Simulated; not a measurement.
Crystal: SbAs.

```
CELL_PARAMETERS angstrom
4.29540 0.00000 0.00000
2.40913 3.55621 0.00000
2.40913 1.27785 3.31869
ATOMIC_POSITIONS crystal
Sb 0.50000 0.50000 0.50000
As 0.00000 0.00000 0.00000
```

Measurements of this composition are mostly on another form, of space group No. 160.

The cell isn't the ideal one: another cell of the same crystal, with 2 atoms.

Base run:

* Program: an electronic-structure code
* Functional: PBE
* Potentials or basis: built-in PAW
* Cutoff: 420 eV (not typed: the program's choice for these potentials)
* k mesh: 8 × 8 × 8
* Occupations: gaussian, width 0.02 eV
* Spin: no spin polarisation

Its results: band gap on the k mesh none (metal or under the smearing width); pressure -1.3 GPa.

Question: The run is repeated on the same cell with these changes: functional from PBE to PBEsol; occupations from gaussian, width 0.02 eV to gaussian, width 0.1 eV. What comes out?

Answer: Band gap on the k mesh none (metal or under the smearing width); pressure -4.2 GPa.

Caveats: the PAW data sets come from PBE, with cores solved anew for the run's functional, which leaves a small shift of forces and pressure (some runs).

Wall time of the runs with 2 atoms in the input: PBE single point, 3.1 s; PBEsol single point, 3.5 s. They ran on one thread of Intel Xeon at 2.3 GHz. Each time covers all that its run computed. The hosts were shared, and the program was a development build.
